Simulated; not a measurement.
ZnSiP2: changing the functional

```
Zn P Si
1.0
    -2.68670    2.68670    5.23003
     2.68670   -2.68670    5.23003
     2.68670    2.68670   -5.23003
Zn P Si
2 4 2
Direct
  0.75000 0.25000 0.50000
  0.00000 0.00000 0.00000
  0.14230 0.62500 0.01730
  0.60770 0.12500 0.98270
  0.87500 0.85770 0.48270
  0.37500 0.39230 0.51730
  0.25000 0.75000 0.50000
  0.50000 0.50000 0.00000
```

Kept alike: task band structure; k mesh 7 × 7 × 7; occupations fermi-dirac, width 0.05 eV; no spin polarisation. Program: an electronic-structure code, all-electron LAPW, scalar-relativistic. The mesh is that of the run's cell of 8 atoms. No spin-orbit coupling.

| run | band gap (eV) | pressure (GPa) |
| --- | --- | --- |
| A | 1.194 | -2.83 |
| B | 1.195 | -0.71 |
| C | 1.314 | 2.20 |

Pressure is positive in compression. Gaps are the smaller of the mesh's and the band path's.

Task: The runs differ in the functional alone: LDA; PBE; PBEsol. Which run is which?

Result: Run A is LDA; run B is PBEsol; run C is PBE. The band gap runs from 1.194 (LDA) to 1.314 eV (PBE). From PBE: LDA -0.120; PBEsol -0.119. Measured: 2.1 eV (arxiv:1506.05371); nearest PBE, 0.786 eV off. Semilocal gaps fall short of quasiparticle gaps. The pressure runs from -2.83 (LDA) to 2.20 GPa (PBE). From PBE: LDA -5.03; PBEsol -2.91.

Wall-clock times with 8 atoms in the input: PBEsol band structure, 83 s; LDA band structure, 84 s; PBE band structure, 89 s. They ran on 4 threads of Arm Neoverse V1. This isn't a like-for-like benchmark. The hosts were shared, so the times are rough. The program was a development build.
